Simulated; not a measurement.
# CuO (P4/mmm): a series of runs

One crystal, CuO, is run at these levels: PBE; tasks: single point.

All numbers are computed with an electronic-structure code; they aren't measurements. Logs are shortened: lines on timing, memory, paths and dates and some standing lists are left out, and cuts for length are marked.

**1. The crystal as given**

The structure is tetragonal, space group P4/mmm (No. 123). Conventional cell: a = 4.161 Å, b = 4.161 Å, c = 3.888 Å, α = 90.00°, β = 90.00°, γ = 90.00°. Around Cu (site symmetry mmm) lie 4 O at 1.94 to 2.08 Å. Cu (site symmetry 4/mmm) is surrounded by 6 O at 1.94 to 2.08 Å. O (site symmetry 4/mmm) has 6 Cu at 1.94 to 2.08 Å as nearest neighbours. O (site symmetry mmm) is surrounded by 4 Cu at 1.94 to 2.08 Å.

Measurements of this composition are mostly on another form, of space group No. 15.

**2. Single point, PBE, 10.54 Å³/atom (volume scaled by 0.94)**

input.yaml

```yaml
crystal:
  lattice:
    - [4.0759960844, 0.0, 0.0]
    - [0.0, 4.0759960844, 0.0]
    - [0.0, 0.0, 3.8082810784]
  atoms:
    - { symbol: Cu, position: [0.5, 0.0, 0.5] }
    - { symbol: Cu, position: [0.0, 0.5, 0.5] }
    - { symbol: Cu, position: [0.0, 0.0, 0.0] }
    - { symbol: O, position: [0.0, 0.0, 0.5] }
    - { symbol: O, position: [0.5, 0.0, 0.0] }
    - { symbol: O, position: [0.0, 0.5, 0.0] }
kpoints:
  mp_grid: { grid: [7, 7, 7] }
scf:
  occupations: { method: fermi_dirac, width: 0.05 }
hamiltonian:
  xc: pbe
  pseudopotentials: { kind: all_electron, lapw: { basis_error: 0.001 } }
output:
  forces: true
  stress: true
  eigenvalues: true
```

Potentials or basis: all-electron LAPW, scalar-relativistic.

Started as:

```
$ dft run input.yaml --threads 4 --pin off --max-ram 12288MiB --backend cpu --events-out ev --progress --plain --runs-dir out
```

Standard output:

```text
Warning: RAYON_NUM_THREADS=4 ignored (pool sized by the plan → 4); use --threads N
LAPW: plane waves up to 11.020 Å⁻¹, error target 1.0e-3 eV per atom; small_component_spin mean_spin; O in spheres of 0.853 Å, 8 of its electrons in bands, Dirac shells []; Cu in spheres of 1.051 Å, 19 of its electrons in bands, Dirac shells [] (how accurate: hamiltonian.pseudopotentials.lapw.basis_error, Limitations)
Engine: dft, x86_64-unknown-linux-gnu
Pseudopotentials: kind: all_electron
Pseudopotential: Cu, LAPW, valence charge 19, lapw/all_electron/scalar/gaussian/Cu, Koelling and Harmon's equation, gaussian nucleus
Pseudopotential: O, LAPW, valence charge 8, lapw/all_electron/scalar/gaussian/O, Koelling and Harmon's equation, gaussian nucleus
Functional definition: PBE
  parameter kappa = 0.804
  parameter beta = 0.06672455060314922
  exchange = pbe_x(kappa = kappa, mu = beta*pi^2/3)
  correlation = pbe_c(beta = beta)
Crystal: 6 atoms, lattice volume = 63.270 Å³
Basis set: ecut = 462.7211476125182 eV, 1405 PW (Γ), exchange–correlation at level 2
Bands: 49, of which v1, the nominal top of the filled ones, is band 41 counted from 1 (40 counted from 0)
Symmetry: 16 space group operations
Space group: P4/mmm (ITA 123), of the structure as read, at distance tolerance 4.0e-5 Å
k-points: 40 of 343
Non-local potential: Cu, projectors of the file, none
Non-local potential: O, projectors of the file, none
Initial density: superposition of atomic densities (chi_scale 0.1, normalization cell, long waves kept (reshape's long-wave potential 0.03 eV rms))
Initial wavefunctions: plane waves of lowest kinetic energy (no species holds an atomic orbital)
Functional: x = pbe(κ = 0.804, μ = 0.2195149727645171), c = pbe(β = 0.06672455060314922)
iter 1 solved again at ethr=2.45e-2 eV; its pass at ethr=1.00e-1 eV (dr2=1.98e1 eV) is discarded
SCF iter   1: F=—  HF=-141251.985675 eV  |F-HF|=—  |Δ(HF+E_count)|=         —  Δρ=1.65e-1  dr2=1.98e1  ethr=2.45e-2  ⟨swp⟩=2.0  Hψ=12234  notcnv=0
preconditioner: auto → LDOS  [metal: Δε(μ)=0.024 eV  Ē_g=11.899 eV  σ=0.050 eV  W_gap=0.12  n_scr=26 (ndim 8)  ℏωp=33.3 eV  f_vac=0.108  D(μ)=5.32/eV (n_scr^D=72)  β→1.0]
SCF iter   2: F=—  HF=-141243.211239 eV  |F-HF|=—  |Δ(HF+E_count)|=    8.77e0  Δρ=6.35e-2  dr2=2.72e0  ethr=2.45e-2  ⟨swp⟩=2.0  Hψ=5880  notcnv=0
SCF iter   3: F=—  HF=-141243.604017 eV  |F-HF|=—  |Δ(HF+E_count)|=   3.93e-1  Δρ=3.19e-2  dr2=6.96e-1  ethr=3.36e-3  ⟨swp⟩=3.0  Hψ=6109  notcnv=0
SCF iter   4: F=—  HF=-141242.229425 eV  |F-HF|=—  |Δ(HF+E_count)|=    1.37e0  Δρ=1.11e-2  dr2=1.01e-1  ethr=8.60e-4  ⟨swp⟩=3.0  Hψ=6459  notcnv=0
SCF iter   5: F=—  HF=-141242.203528 eV  |F-HF|=—  |Δ(HF+E_count)|=         —  Δρ=3.75e-3  dr2=1.05e-2  ethr=1.24e-4  ⟨swp⟩=2.0  Hψ=5999  notcnv=0
the basis was enlarged: its passes take 989.0 KiB over the memory plan, 4 of 4 planned eigensolver slots
SCF iter   6: F=—  HF=-141242.203526 eV  |F-HF|=—  |Δ(HF+E_count)|=   1.62e-6  Δρ=1.13e-3  dr2=1.07e-3  ethr=1.30e-5  ⟨swp⟩=2.0  Hψ=5691  notcnv=0
SCF iter   7: F=—  HF=-141242.203402 eV  |F-HF|=—  |Δ(HF+E_count)|=   1.24e-4  Δρ=3.51e-4  dr2=1.33e-4  ethr=1.32e-6  ⟨swp⟩=2.0  Hψ=5693  notcnv=0
iter 8 solved again at ethr=1.04e-8 eV; its pass at ethr=1.64e-7 eV (dr2=8.42e-6 eV) is discarded
SCF iter   8: F=—  HF=-141242.203372 eV  |F-HF|=—  |Δ(HF+E_count)|=   3.04e-5  Δρ=9.91e-5  dr2=8.43e-6  ethr=1.04e-8  ⟨swp⟩=2.0  Hψ=9704  notcnv=0
SCF iter   9: F=—  HF=-141242.203372 eV  |F-HF|=—  |Δ(HF+E_count)|=   3.41e-9  Δρ=2.49e-5  dr2=5.16e-7  ethr=1.04e-8  ⟨swp⟩=2.0  Hψ=5692  notcnv=0
SCF iter  10: F=-141242.203372 eV  HF=-141242.203372 eV  |F-HF|=8.73e-9  |Δ(HF+E_count)|=   3.66e-8  Δρ=4.83e-6  dr2=1.22e-8  ethr=6.37e-10  ⟨swp⟩=2.0  Hψ=5692  notcnv=0
SCF 1 converged in 10 iterations: F = -141242.203372 eV  dr2 = 1.22e-8
SCF converged after 10 iterations
Free energy (F): -141242.203372 eV
Harris-Foulkes:  -141242.203372 eV  (|F-HF|=8.73e-9)
Internal energy: -141242.176445 eV  (E = F + TS)
E sigma→0 (E₀):  -141242.189908 eV
Entropy (-TS):   -0.026927 eV (-4.488 meV/atom)
Fermi energy:    11.104444 eV
--- Per-component energies (eV) ---
  E_band       = -4325.616463
  E_kinetic    = 143568.099242
  E_xc         = -6218.142016
  E_electrostatic = -278592.133671  (all electrons and nuclei)
  E_smearing   = -0.026927  (= −TS)
  E_closure    = 0.000000  (closes the sum)
  E_atoms      = -141214.307880  (free atoms, spherical and without spin; not in F)
  Σ components = -141242.203372   (vs F -141242.203372, Δ=0.00e0)
  Basis errors (estimates in eV, not in F): energy 4.4e-4 per atom: plane waves 4.0e-4 (2.4e-4 summed), levels above the bands 5.5e-107, relativity 9.5e-8, radial functions 4.4e-5, core shells 1.3e-8; eigenvalues (radial functions only) 5.2e-6; not estimated: angular momenta, meshes, grids; target (lapw.basis_error) 1.0e-3; muffin-tin radii O 0.853 Å, Cu 1.051 Å
--- Forces (eV/Å), atoms counted from 1 ---
  atom   1  Cu     0.00000000     0.00000000     0.00000000
  atom   2  Cu    -0.00000000    -0.00000000     0.00000000
  atom   3  Cu     0.00000000     0.00000000     0.00000000
  atom   4  O      0.00000000     0.00000000     0.00000000
  atom   5  O     -0.00000000     0.00000000     0.00000000
  atom   6  O      0.00000000     0.00000000     0.00000000
  max |Σ_I F_I| component: 7.89e-31 eV/Å
--- Stress (GPa, compression-positive) ---
       10.316353       0.000000       0.000000
        0.000000      10.316353       0.000000
        0.000000       0.000000      16.605086
  P = ⅓ Tr σ = 12.4126 GPa (124.126 kbar)
--- Band table (eV; the first three rows and the last of 40) ---
  k-point 0: bands = ["-496.1167", "-494.6137", "-494.6137", "-101.7330", "-101.2050", "-101.2036", "-59.1862", "-59.0698", "-59.0698", "-58.7126", "-58.7110", "-58.6451", "-58.6451", "-58.4220", "-58.4220", "-9.2975", "-7.0980", "-6.6166", "4.6854", "4.8208", "4.8208", "7.4834", "7.4834", "7.5920", "7.8298", "7.9323", "7.9625", "8.0101", "8.0101", "8.5655", "8.5989", "8.6461", "8.8927", "8.8927", "9.1652", "9.2214", "9.2214", "9.4219", "9.4219", "9.4450", "9.5748", "9.7138", "12.5466", "17.5236", "19.1273", "20.0991", "20.0991", "22.3933", "23.0725"]
  k-point 1: bands = ["-496.1167", "-494.6137", "-494.6137", "-101.7330", "-101.2050", "-101.2036", "-59.1862", "-59.0698", "-59.0698", "-58.7128", "-58.7111", "-58.6452", "-58.6452", "-58.4220", "-58.4220", "-9.2199", "-7.1057", "-6.5680", "4.3967", "4.8426", "4.8426", "6.8668", "6.8944", "6.9705", "6.9705", "7.8654", "7.9694", "8.4092", "8.4092", "8.6118", "8.6298", "8.6298", "8.7047", "9.1520", "9.1974", "9.2875", "9.2875", "9.4452", "9.8712", "9.8712", "9.8748", "10.0774", "13.2355", "17.8611", "19.5753", "19.8551", "19.8551", "21.5713", "23.9197"]
  k-point 2: bands = ["-496.1167", "-494.6137", "-494.6137", "-101.7330", "-101.2050", "-101.2035", "-59.1862", "-59.0697", "-59.0697", "-58.7130", "-58.7112", "-58.6453", "-58.6453", "-58.4219", "-58.4219", "-9.0294", "-7.1392", "-6.4552", "3.9231", "4.9155", "4.9155", "5.5692", "5.8532", "6.3563", "6.3563", "7.9611", "8.0123", "8.1328", "8.1328", "8.5190", "8.7867", "8.9756", "8.9756", "9.1048", "9.4458", "9.5679", "9.5679", "9.6698", "10.1402", "10.4365", "10.4365", "10.7475", "14.7186", "18.5293", "19.3243", "19.3243", "20.7597", "20.7837", "24.8346"]
  k-point 39: bands = ["-496.1167", "-494.6137", "-494.6137", "-101.7330", "-101.2043", "-101.2043", "-59.1867", "-59.0700", "-59.0700", "-58.7120", "-58.7119", "-58.6521", "-58.6380", "-58.4285", "-58.4158", "-8.5856", "-6.6548", "-6.6113", "2.6543", "3.2511", "3.2582", "5.3123", "5.4038", "5.4045", "5.6152", "5.9168", "8.2748", "8.5839", "8.6396", "8.8570", "8.9272", "8.9314", "9.1146", "9.5969", "9.7958", "9.9591", "10.5638", "11.1504", "12.2055", "12.2513", "12.3191", "12.3505", "13.1371", "18.1997", "19.4927", "19.4953", "20.5481", "20.5821", "22.7769"]
```

It took 75 s on 4 threads of AMD EPYC (Zen 3), shared host; peak memory 0.78 GiB.

Results:

```
Free energy            : -141242.2034 eV
Pressure               : 12.4 GPa
Band gap on the k mesh : none (metal or under the smearing width)
```

Caveat: an odd number of electrons without spin polarisation forces a metal; a magnetic or distorted state may lie lower; the run has no spin polarisation; semilocal functionals often make such compounds metallic where correlation or magnetic order opens a gap, which also shifts bond lengths.

**3. Single point, PBE, 10.77 Å³/atom (volume scaled by 0.96)**

input.yaml: that of step 2 with these lines changed.

```diff
@@ -2,5 +2,5 @@
   lattice:
-    - [4.0759960844, 0.0, 0.0]
-    - [0.0, 4.0759960844, 0.0]
-    - [0.0, 0.0, 3.8082810784]
+    - [4.104701228, 0.0, 0.0]
+    - [0.0, 4.104701228, 0.0]
+    - [0.0, 0.0, 3.8351008429]
   atoms:
```

Potentials or basis: all-electron LAPW, scalar-relativistic.

Started as:

```
$ dft run input.yaml --threads 4 --pin off --max-ram 12288MiB --backend cpu --events-out ev --progress --plain --runs-dir out
```

Run time: 60 s. Hardware: 4 threads of AMD EPYC (Zen 3), shared host; peak memory 0.79 GiB.

It converged, with:

- Free energy: -141242.2906 eV
- Pressure: 8.4 GPa
- Band gap on the k mesh: none (metal or under the smearing width)

Caveat: an odd number of electrons without spin polarisation forces a metal; a magnetic or distorted state may lie lower; the run has no spin polarisation; semilocal functionals often make such compounds metallic where correlation or magnetic order opens a gap, which also shifts bond lengths.

**4. Single point, PBE, 10.99 Å³/atom (volume scaled by 0.98)**

input.yaml: that of step 3 with these lines changed.

```diff
@@ -2,5 +2,5 @@
   lattice:
-    - [4.104701228, 0.0, 0.0]
-    - [0.0, 4.104701228, 0.0]
-    - [0.0, 0.0, 3.8351008429]
+    - [4.1330104069, 0.0, 0.0]
+    - [0.0, 4.1330104069, 0.0]
+    - [0.0, 0.0, 3.8615506501]
   atoms:
```

Started as:

```
$ dft run input.yaml --threads 4 --pin off --max-ram 12288MiB --backend cpu --events-out ev --progress --plain --runs-dir out
```

Run time: 51 s. Hardware: 4 threads of AMD EPYC (Zen 3), shared host; peak memory 0.79 GiB.

The run converged. Its results:

- Free energy: -141242.3464 eV
- Pressure: 4.9 GPa
- Band gap on the k mesh: none (metal or under the smearing width)

Caveat: an odd number of electrons without spin polarisation forces a metal; a magnetic or distorted state may lie lower; the run has no spin polarisation; semilocal functionals often make such compounds metallic where correlation or magnetic order opens a gap, which also shifts bond lengths.

**5. Single point, PBE, 11.22 Å³/atom**

input.yaml: that of step 4 with these lines changed.

```diff
@@ -2,5 +2,5 @@
   lattice:
-    - [4.1330104069, 0.0, 0.0]
-    - [0.0, 4.1330104069, 0.0]
-    - [0.0, 0.0, 3.8615506501]
+    - [4.160937, 0.0, 0.0]
+    - [0.0, 4.160937, 0.0]
+    - [0.0, 0.0, 3.887643]
   atoms:
```

Started as:

```
$ dft run input.yaml --threads 4 --pin off --max-ram 12288MiB --backend cpu --events-out ev --progress --plain --runs-dir out
```

Wall time 48 s (4 threads of AMD EPYC (Zen 3), shared host); peak memory 0.79 GiB.

It converged, with:

```
Free energy            : -141242.3740 eV
Pressure               : 1.7 GPa
Band gap on the k mesh : none (metal or under the smearing width)
```

Caveat: an odd number of electrons without spin polarisation forces a metal; a magnetic or distorted state may lie lower; the run has no spin polarisation; semilocal functionals often make such compounds metallic where correlation or magnetic order opens a gap, which also shifts bond lengths.

**6. Single point, PBE, 11.44 Å³/atom (volume scaled by 1.02)**

input.yaml: that of step 5 with these lines changed.

```diff
@@ -2,5 +2,5 @@
   lattice:
-    - [4.160937, 0.0, 0.0]
-    - [0.0, 4.160937, 0.0]
-    - [0.0, 0.0, 3.887643]
+    - [4.1884936772, 0.0, 0.0]
+    - [0.0, 4.1884936772, 0.0]
+    - [0.0, 0.0, 3.9133897305]
   atoms:
```

Potentials or basis: all-electron LAPW, scalar-relativistic.

Started as:

```
$ dft run input.yaml --threads 4 --pin off --max-ram 12288MiB --backend cpu --events-out ev --progress --plain --runs-dir out
```

Run time: 57 s. Hardware: 4 threads of AMD EPYC (Zen 3), shared host; peak memory 0.79 GiB.

Results (log left out):

```yaml
Free_energy: -141242.3764 eV
Pressure: -1.1 GPa
Band_gap_on_the_k_mesh: none (metal or under the smearing width)
```

Caveat: an odd number of electrons without spin polarisation forces a metal; a magnetic or distorted state may lie lower; the run has no spin polarisation; semilocal functionals often make such compounds metallic where correlation or magnetic order opens a gap, which also shifts bond lengths.

**7. Single point, PBE, 11.67 Å³/atom (volume scaled by 1.04)**

input.yaml: that of step 6 with these lines changed.

```diff
@@ -2,5 +2,5 @@
   lattice:
-    - [4.1884936772, 0.0, 0.0]
-    - [0.0, 4.1884936772, 0.0]
-    - [0.0, 0.0, 3.9133897305]
+    - [4.2156924503, 0.0, 0.0]
+    - [0.0, 4.2156924503, 0.0]
+    - [0.0, 0.0, 3.9388020641]
   atoms:
```

Started as:

```
$ dft run input.yaml --threads 4 --pin off --max-ram 12288MiB --backend cpu --events-out ev --progress --plain --runs-dir out
```

It took 53 s on 4 threads of AMD EPYC (Zen 3), shared host; peak memory 0.79 GiB.

Results (log left out):

```yaml
Free_energy: -141242.3565 eV
Pressure: -3.6 GPa
Band_gap_on_the_k_mesh: none (metal or under the smearing width)
```

Caveat: an odd number of electrons without spin polarisation forces a metal; a magnetic or distorted state may lie lower; the run has no spin polarisation; semilocal functionals often make such compounds metallic where correlation or magnetic order opens a gap, which also shifts bond lengths.

**8. Single point, PBE, 11.89 Å³/atom (volume scaled by 1.06)**

input.yaml: that of step 7 with these lines changed.

```diff
@@ -2,5 +2,5 @@
   lattice:
-    - [4.2156924503, 0.0, 0.0]
-    - [0.0, 4.2156924503, 0.0]
-    - [0.0, 0.0, 3.9388020641]
+    - [4.2425447185, 0.0, 0.0]
+    - [0.0, 4.2425447185, 0.0]
+    - [0.0, 0.0, 3.9638906518]
   atoms:
```

Started as:

```
$ dft run input.yaml --threads 4 --pin off --max-ram 12288MiB --backend cpu --events-out ev --progress --plain --runs-dir out
```

It took 43 s on 4 threads of AMD EPYC (Zen 3), shared host; peak memory 0.79 GiB.

The run converged. Its results:

```yaml
Free_energy: -141242.3166 eV
Pressure: -5.9 GPa
Band_gap_on_the_k_mesh: none (metal or under the smearing width)
```

Caveat: an odd number of electrons without spin polarisation forces a metal; a magnetic or distorted state may lie lower; the run has no spin polarisation; semilocal functionals often make such compounds metallic where correlation or magnetic order opens a gap, which also shifts bond lengths.
